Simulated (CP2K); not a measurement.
## TaSe2 in CP2K: convergence with eps default

Input of the first run (eps default 1.0E-6); the others differ in this setting and in those tied to it:

tase2_converge.inp

```
&GLOBAL
  PROJECT tase2_converge
  RUN_TYPE ENERGY_FORCE
  PRINT_LEVEL LOW
&END GLOBAL
&FORCE_EVAL
  METHOD QS
  STRESS_TENSOR ANALYTICAL
  &DFT
    BASIS_SET_FILE_NAME BASIS_MOLOPT
    POTENTIAL_FILE_NAME GTH_POTENTIALS
    &MGRID
      CUTOFF 450
      REL_CUTOFF 60
      NGRIDS 4
    &END MGRID
    &QS
      METHOD GPW
      EPS_DEFAULT 1.0E-6
    &END QS
    &KPOINTS
      SCHEME MONKHORST-PACK 7 7 3
      GAMMA_CENTERED T
      SYMMETRY T
      SYMMETRY_BACKEND SPGLIB
    &END KPOINTS
    &SCF
      SCF_GUESS ATOMIC
      EPS_SCF 1.0E-6
      MAX_SCF 100
      ADDED_MOS 15
      CHOLESKY OFF
      EPS_EIGVAL 1.0E-7
      &DIAGONALIZATION ON
        ALGORITHM STANDARD
      &END DIAGONALIZATION
      &MIXING ON
        METHOD BROYDEN_MIXING
        ALPHA 0.4
        BETA 1.5
        NBUFFER 8
      &END MIXING
      &SMEAR ON
        METHOD FERMI_DIRAC
        ELECTRONIC_TEMPERATURE 580.23
      &END SMEAR
    &END SCF
    &XC
      &XC_FUNCTIONAL
        &LDA_X
        &END LDA_X
        &LDA_C_PW
        &END LDA_C_PW
      &END XC_FUNCTIONAL
    &END XC
    &PRINT
      &KPOINTS ON
      &END KPOINTS
      &MULLIKEN ON
      &END MULLIKEN
      &MO ON
        ENERGIES T
        OCCUPATION_NUMBERS T
        &EACH
          QS_SCF 0
        &END EACH
        ADD_LAST NUMERIC
      &END MO
    &END PRINT
  &END DFT
  &SUBSYS
    &CELL
      A 3.5098476785 0.0000000000 0.0000000000
      B -1.7549238393 3.0396172530 0.0000000000
      C 0.0000000000 0.0000000000 6.5995988500
      PERIODIC XYZ
    &END CELL
    &COORD
      SCALED
      Ta  -0.0020590000 0.0029290000 0.0011560000
      Se  0.3385920000 0.6696380000 0.2450230000
      Se  0.6627380000 0.3252650000 0.7501440000
    &END COORD
    &KIND Ta
      BASIS_SET DZVP-MOLOPT-SR-GTH-q13
      POTENTIAL GTH-PADE-q13
    &END KIND
    &KIND Se
      BASIS_SET DZVP-MOLOPT-SR-GTH-q6
      POTENTIAL GTH-PADE-q6
    &END KIND
    &PRINT
      &ATOMIC_COORDINATES ON
      &END ATOMIC_COORDINATES
      &CELL ON
      &END CELL
      &SYMMETRY ON
      &END SYMMETRY
    &END PRINT
  &END SUBSYS
  &PRINT
    &FORCES ON
    &END FORCES
    &STRESS_TENSOR ON
    &END STRESS_TENSOR
  &END PRINT
&END FORCE_EVAL
```

Potentials or basis: GTH_POTENTIALS Ta GTH-PADE-q13, Se GTH-PADE-q6; DZVP-MOLOPT-SR-GTH basis.

Run with:

```console
$ OMP_NUM_THREADS=1 cp2k.psmp -i tase2_converge.inp -o tase2_converge.out
```

The cell isn't the ideal one: atoms moved at random, drawn with an rms of 0.02 Å.

The cell is a database's computed one.

Hardware: 1 thread of Intel(R) Xeon(R) Processor @ 2.50GHz (Skylake/Cascade Lake), with other jobs on the host.

```
eps default  energy less the tightest run, at zero smearing (meV/atom)  SCF cycles  CPU time (s)  peak memory (GiB)
     1.0E-6                                                       0.22          15            43               0.33
     1.0E-7                                                       0.01          15            53               0.33
     1.0E-8                                                       0.01          15            62               0.34
     1.0E-9                                                       0.00          15            72               0.35
    1.0E-10                                                       0.00          15            83               0.35
    1.0E-11                                                       0.00          15           100               0.36
    1.0E-12                                                       0.00          15           110               0.36
```

Against the tightest run, the energy stays within 1 meV/atom from 1.0E-6 on. The tightest run that finished is the yardstick and may itself not be fully converged.

Caveat, for the tightest run too: the basis of atomic orbitals isn't converged, which shifts pressures, moduli and gaps. Spin-orbit coupling is left out, which matters for the levels of Ta.
